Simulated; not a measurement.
The system is CdS (Greenockite).

```
Cd S
1.0
     4.15000    0.00000    0.00000
    -2.07500    3.59401    0.00000
     0.00000    0.00000    6.73700
Cd S
2 2
Direct
  0.66667 0.33333 0.50000
  0.33333 0.66667 0.00000
  0.66667 0.33333 0.87500
  0.33333 0.66667 0.37500
```

Base run:

| Item | Value |
| --- | --- |
| Program | unnamed code |
| Functional | LDA |
| Potentials or basis | all-electron LAPW, scalar-relativistic |
| Cutoff | 227 eV (chosen from the basis error) |
| Basis error allowed | 0.002 eV/atom |
| k mesh | 7 × 7 × 4 |
| Occupations | fermi-dirac, width 0.05 eV |
| Spin | no spin polarisation |

Its results: band gap on the k mesh 0.91 eV, direct; pressure -3.1 GPa; largest force 0.061 eV/Å.

Task: The run is repeated on the same cell with these changes: functional from LDA to r2SCAN. What comes out?

Result: Band gap on the k mesh 1.66 eV, direct; pressure 0.7 GPa; largest force 0.071 eV/Å.

r2SCAN gives the wider gap, since meta-GGAs in the generalised Kohn-Sham scheme recover part of the derivative discontinuity.

Wall time of the runs with 4 atoms in the input: LDA band structure, 17 s; r2SCAN band structure, 18 s. They ran on 2 threads of Intel Xeon at 2.6 GHz (Ice Lake). The times give a sense of scale, and aren't a controlled comparison. The hosts were shared, so the times are rough. The program was a development build.
